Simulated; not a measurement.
# SiC (Moissanite 3C) (F-43m): further runs

One crystal, SiC (Moissanite 3C), is run at these levels: PBEsol; tasks: single point.

All numbers are computed with an electronic-structure code; they aren't measurements. Logs are shortened: lines on timing, memory, paths and dates and some standing lists are left out, and cuts for length are marked.

**The experiment to reproduce.**

“Insight into the structural, elastic and electronic properties of a new orthorhombic 6O-SiC polytype”, 2020, pmc:7200658 quotes, for a bulk crystal of SiC: band gap 2.4 eV (indirect).

The results are compared with them further down.

## Step 1: Starting point

The structure is cubic, space group F-43m (No. 216). The conventional cell has a = 4.358 Å, b = 4.358 Å, c = 4.358 Å, α = 90.00°, β = 90.00°, γ = 90.00°. Si (site symmetry -43m) has 4 C at 1.89 Å as nearest neighbours. C (site symmetry -43m) is surrounded by 4 Si at 1.89 Å.

## Step 2: Single point, PBEsol

Contents of input.yaml:

```yaml
crystal:
  lattice:
    - [0.0, 2.179, 2.179]
    - [2.179, 0.0, 2.179]
    - [2.179, 2.179, 0.0]
  atoms:
    - { symbol: Si, position: [0.0, 0.0, 0.0] }
    - { symbol: C, position: [0.75, 0.75, 0.75] }
hamiltonian:
  xc: pbesol
  pseudopotentials: { kind: paw }
kpoints:
  mp_grid: { grid: [10, 10, 10] }
scf:
  occupations: { method: gaussian, width: 0.02 }
output:
  forces: true
  stress: true
  eigenvalues: true
```

Potentials or basis: built-in PAW.

Command:

```
$ dft run input.yaml --threads 2 --pin off --max-ram 5632MiB --backend cpu --events-out ev --progress --plain --runs-dir out
```

Output:

```text
Warning: RAYON_NUM_THREADS=2 ignored (pool sized by the plan → 2); use --threads N
Engine: dft, aarch64-unknown-linux-gnu
Pseudopotentials: kind: paw
Pseudopotential: Si, paw, valence charge 4, recommended cutoff 420 eV (normal), Si.paw
Pseudopotential: C, paw, valence charge 4, recommended cutoff 420 eV (normal), C.paw
Functional definition: PBEsol
  exchange = pbesol_x
  correlation = pbesol_c
Crystal: 2 atoms, lattice volume = 20.692 Å³
Basis set: ecut = 420 eV, 411 PW (Γ), exchange–correlation on 48×48×48 points (8 copies of the dense FFT grid, shifted against one another)
Bands: 8, of which v1, the nominal top of the filled ones, is band 4 counted from 1 (3 counted from 0)
Symmetry: 24 space group operations
Space group: F-43m (ITA 216), of the structure as read, at distance tolerance 2.7e-5 Å
k-points: 47 of 1000 (time reversal used)
Non-local potential: Si, projectors of the file, l = 0: 2, l = 1: 2, l = 2: 2
Non-local potential: C, projectors of the file, l = 0: 2, l = 1: 2, l = 2: 1
PAW form: soft (Blöchl's): semilocal exchange-correlation on the pseudo side does not see the compensation charge
PAW frozen core: Si, regenerated for the run's functional, and the local potential with it (the file was generated under x = pbe(κ = 0.804, μ = 0.2195149727645171), c = pbe(β = 0.06672455060314922))
PAW frozen core: C, regenerated for the run's functional, and the local potential with it (the file was generated under x = pbe(κ = 0.804, μ = 0.2195149727645171), c = pbe(β = 0.06672455060314922))
PAW one-centre angular grid: Si, 110 points (default); XC on 64 Gauss nodes
PAW one-centre angular grid: C, 110 points (default); XC on 64 Gauss nodes
Initial density: superposition of atomic densities (neutral atoms: chi_scale 0, normalization atom), corrected by the library's trained network
Initial wavefunctions: pseudopotential atomic-orbital guess
Functional: x = pbesol(κ = 0.804, μ = 0.12345679012345678), c = pbesol(β = 0.046)
SCF iter   1: F=—  HF=-868.710871 eV  |F-HF|=—  |Δ(HF+E_count)|=         —  Δρ=8.21e-3  dr2=1.69e-2  ethr=1.77e-3  ⟨swp⟩=6.1  Hψ=3152  notcnv=0
preconditioner: auto → none  [insulator: Δε(μ)=1.138 eV  Ē_g=13.946 eV  σ=0.020 eV  W_gap=1.00  n_scr=0 (ndim 8)  ℏωp=23.1 eV  f_vac=0.000  D(μ)=0.00/eV (n_scr^D=0)  ε∞_Penn≈3.7]
SCF iter   2: F=—  HF=-868.706285 eV  |F-HF|=—  |Δ(HF+E_count)|=   4.59e-3  Δρ=2.39e-3  dr2=9.70e-4  ethr=2.11e-4  ⟨swp⟩=2.6  Hψ=1014  notcnv=0
SCF iter   3: F=—  HF=-868.706019 eV  |F-HF|=—  |Δ(HF+E_count)|=   2.66e-4  Δρ=7.35e-4  dr2=7.13e-5  ethr=1.21e-5  ⟨swp⟩=2.5  Hψ=712  notcnv=0
SCF iter   4: F=—  HF=-868.706022 eV  |F-HF|=—  |Δ(HF+E_count)|=   2.57e-6  Δρ=1.02e-4  dr2=9.41e-7  ethr=8.91e-7  ⟨swp⟩=2.0  Hψ=563  notcnv=0
iter 5 did not close the SCF: its close was put off for the readings that it lacked (scf_convergence_deferred on its scf_iter line)
SCF iter   5: F=-868.706023 eV  HF=-868.706023 eV  |F-HF|=3.70e-9  |Δ(HF+E_count)|=   6.59e-7  Δρ=7.22e-6  dr2=8.48e-9  ethr=1.18e-8  ⟨swp⟩=2.1  Hψ=534  notcnv=0
SCF iter   6: F=-868.706023 eV  HF=-868.706023 eV  |F-HF|=1.34e-11  |Δ(HF+E_count)|=   2.22e-9  Δρ=1.90e-6  dr2=4.32e-10  ethr=1.06e-10  ⟨swp⟩=1.9  Hψ=1139  notcnv=0
SCF 1 converged in 6 iterations: F = -868.706023 eV  dr2 = 4.32e-10
SCF converged after 6 iterations
Free energy (F): -868.706023 eV
Harris-Foulkes:  -868.706023 eV  (|F-HF|=1.34e-11)
Internal energy: -868.706023 eV  (E = F + TS)
E sigma→0 (E₀):  -868.706023 eV
Fermi energy:    10.040162 eV
--- Per-component energies (eV) ---
  E_band       = 28.071889
  E_kinetic    = 135.250582
  E_local      = -103.791247  (includes V_loc(G=0)·N_el)
  E_nonlocal   = 51.979943
  E_hartree    = 31.535420
  E_xc         = -104.608647
  E_vxc        = -109.133573  (∫ρ·V_xc dr)
  E_paw        = -594.340965  (= ΣΔE_a)
  E_vpaw       = -9.304575  (= ΣTr[D̂ρ^β])
  E_aug_tail   = 0.000011  (compensation charges beyond the density's cutoff)
  E_ewald      = -284.783780
  E_core_change = 0.052661  (= ΣΔE_core)
  E_smearing   = -0.000000  (= −TS)
  E_closure    = 0.000000  (closes the sum)
  Σ components = -868.706023   (vs F -868.706023, Δ=0.00e0)
--- Forces (eV/Å), atoms counted from 1 ---
  atom   1  Si    -0.00000000     0.00000000    -0.00000000
  atom   2  C      0.00000000    -0.00000000    -0.00000000
  max |Σ_I F_I| component: 1.11e-16 eV/Å
--- Stress (GPa, compression-positive) ---
       -0.178589       0.000000      -0.000000
       -0.000000      -0.178589       0.000000
       -0.000000       0.000000      -0.178589
  P = ⅓ Tr σ = -0.1786 GPa (-1.786 kbar)
--- Band table (eV; the first three rows and the last of 47) ---
  k-point 0: bands = ["-6.0029", "9.4183", "9.4183", "9.4183", "15.5856", "16.6610", "16.6610", "16.6610"]
  k-point 1: bands = ["-5.8067", "8.4036", "9.2835", "9.2835", "15.8430", "16.9050", "16.9050", "16.9360"]
  k-point 2: bands = ["-5.2266", "6.2735", "8.9747", "8.9747", "15.5503", "17.2620", "17.2620", "18.1259"]
  k-point 46: bands = ["-0.7213", "2.2600", "4.5681", "4.7906", "14.0137", "17.3802", "19.3695", "20.5237"]
```

It took 0.61 s on 2 threads of Arm Neoverse V2, shared host; peak memory 0.26 GiB.

What came out:

```
Free energy            : -868.7060 eV
Pressure               : -0.2 GPa
Band gap on the k mesh : 1.24 eV, indirect (least direct gap 4.45 eV)
```

Caveat: the PAW data sets come from PBE, with cores solved anew for the run's functional, which leaves a small shift of forces and pressure.

## Step 3: Single point, PBEsol

input.yaml: that of step 2 with these lines changed.

```diff
@@ -14,3 +14,3 @@
 scf:
-  occupations: { method: gaussian, width: 0.02 }
+  occupations: { method: gaussian, width: 0.05 }
 output:
```

Potentials or basis: built-in PAW.

Command:

```
$ dft run input.yaml --threads 2 --pin off --max-ram 5632MiB --backend cpu --events-out ev --progress --plain --runs-dir out
```

Wall time 0.61 s (2 threads of Arm Neoverse V2, shared host); peak memory 0.26 GiB.

The run converged. Its results:

```yaml
Free_energy: -868.7060 eV
Pressure: -0.2 GPa
Band_gap_on_the_k_mesh: 1.24 eV, indirect (least direct gap 4.45 eV)
```

Levels at points of the mesh, in eV from the valence-band top:
```tsv
k point	band 1	band 2	band 3	band 4	band 5	band 6	band 7	band 8
(0.00, 0.00, 0.00)	-15.42	0.00	0.00	0.00	6.17	7.24	7.24	7.24
(0.00, 0.00, -0.50)	-11.82	-8.59	-1.06	-1.06	5.37	7.14	7.14	9.91
(0.00, -0.50, -0.50)	-10.35	-7.83	-3.21	-3.21	1.24	4.20	13.94	13.94
```

Caveat: the PAW data sets come from PBE, with cores solved anew for the run's functional, which leaves a small shift of forces and pressure.

## Step 4: Against experiment

Step 2. Against the measured gap of SiC, 2.4 eV (indirect; quoted in “Insight into the structural, elastic and electronic properties of a new orthorhombic 6O-SiC polytype”, 2020, pmc:7200658), the calculated 1.24 eV is off by -1.16 eV. The value is that of PBEsol on a finite k mesh, which can miss the band edges, without temperature or zero-point motion. Semilocal functionals fall short of measured gaps as a rule.

Step 3. Measured gap of SiC: 2.4 eV (indirect; quoted in “Insight into the structural, elastic and electronic properties of a new orthorhombic 6O-SiC polytype”, 2020, pmc:7200658). This calculation gives 1.24 eV (-1.16 eV). The value is that of PBEsol on a finite k mesh, which can miss the band edges, without temperature or zero-point motion. Semilocal functionals fall short of measured gaps as a rule.
